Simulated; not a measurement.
Level of theory: DFT PBE, scalar-relativistic, plane waves, PAW. Settings: cutoff 420 eV, Γ-centred meshes spaced at most about 0.3 Å⁻¹, and about 0.25 Å⁻¹ or finer for metals (2π included), Gaussian smearing. No spin polarisation.

Temperature and zero-point effects are left out.

Two relaxed structures of CdSe2:

A.

```
Cd Se
1.0
    -1.91181    1.91181   10.07187
     1.91181   -1.91181   10.07187
     1.91181    1.91181  -10.07187
Cd Se
2 4
Direct
  0.00000 0.00000 0.00000
  0.75000 0.25000 0.50000
  0.43519 0.43519 0.00000
  0.18519 0.68519 0.50000
  0.31481 0.81481 0.50000
  0.56481 0.56481 0.00000
```

B.

```
Cd Se
1.0
     6.74226    0.00000    0.00000
     0.00000    6.74226    0.00000
     0.00000    0.00000    6.74226
Cd Se
4 8
Cartesian
  3.3711 3.3711 0.0000
  3.3711 0.0000 3.3711
  0.0000 3.3711 3.3711
  0.0000 0.0000 0.0000
  0.6917 6.0505 2.6794
  6.0505 2.6794 0.6917
  2.6794 0.6917 6.0505
  4.0629 4.0629 4.0629
  6.0505 0.6917 4.0629
  0.6917 4.0629 6.0505
  4.0629 6.0505 0.6917
  2.6794 2.6794 2.6794
```

Task: Which would you expect to be lower, and how large is the difference?

Result: B is lower, by 0.36 eV/atom. A has space group I4_1/amd (No. 141), 24.5 Å³/atom and no gap on its mesh; B has the pyrite type, space group Pa-3 (No. 205), 25.5 Å³/atom and a gap of 0.70 eV. Counting Se atoms around Cd (those within 1.25 times the shortest such distance or 1.15 times the sum of covalent radii), A has Cd 8 and B has Cd 6. A and B both hold Se–Se pairs. In A, Cd has 8 Se at 3.00 Å; Se has 1 Se at 2.61 Å, 4 Cd at 3.00 Å and 2 Se at 3.09 Å. In B, Cd is surrounded by 6 Se at 2.85 Å; Se has 1 Se at 2.40 Å and 3 Cd at 2.85 Å. Origin: A, invented; B, reached from a Materials Project cell.

Weakly bound directions are ill-defined at this level, which has no dispersion term (I4_1/amd), and this can change margins and order among such cells. Kohn–Sham gaps at this level usually fall short of measured ones. Cells relaxed within their symmetry can be saddle points.
